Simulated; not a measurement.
InAs:

```
CELL_PARAMETERS angstrom
4.31140 0.00000 0.00000
-2.15570 3.73378 0.00000
0.00000 0.00000 7.08879
ATOMIC_POSITIONS crystal
In 0.33333 0.66667 0.00059
In 0.66667 0.33333 0.50059
As 0.33333 0.66667 0.37491
As 0.66667 0.33333 0.87491
```

Measurements of this composition are mostly on another form, of space group No. 216.

```yaml
Program: an electronic-structure code
Task: relaxation of cell and atoms
Functional: RPBE
Potentials_or_basis: built-in PAW
Cutoff: "420 eV (not typed: the program's choice for these potentials)"
k_mesh: 7 × 7 × 4
Occupations: fermi-dirac, width 0.05 eV
Spin: no spin polarisation
```

At the start: volume 28.53 Å³/atom.

Where does the relaxation end?

It ends after 5 steps and the volume is 30.61 Å³/atom (+7.3 %); space group P6_3mc (No. 186, to 0.05 Å).

Step by step:
```tsv
step	energy change (eV)	largest force (eV/Å)	volume (Å³)
1	0.0000	0.0096	114.11
2	-0.0730	0.0022	125.85
3	-0.0856	0.0027	122.87
4	-0.0859	0.0030	122.46
5	-0.0877	0.0030	122.46
```

Final structure:
```yaml
crystal:
  lattice:
    - [4.41635, 0.00000, 0.00000]
    - [-2.20817, 3.82467, 0.00000]
    - [0.00000, 0.00000, 7.24993]
  atoms:
    - { symbol: In, position: [0.33333, 0.66667, 0.00044] }
    - { symbol: In, position: [0.66667, 0.33333, 0.50044] }
    - { symbol: As, position: [0.33333, 0.66667, 0.37506] }
    - { symbol: As, position: [0.66667, 0.33333, 0.87506] }
```

Caveat: the plane-wave basis is chosen anew once the cell has moved, so the energies of steps on either side of that aren't comparable; the PAW data sets come from PBE, with cores solved anew for the run's functional, which leaves a small shift of forces and pressure.

The RPBE cell relaxation behind this (4 atoms in its input) took 32 s on 2 threads of Intel Xeon at 2.5 GHz (Skylake/Cascade Lake), with a peak memory of 0.44 GiB. The command was `dft run input.yaml --threads 2 --pin off --max-ram 5632MiB --backend cpu --events-out ev --progress --plain --runs-dir out`. The host was shared, so the time is rough. The program was a development build.
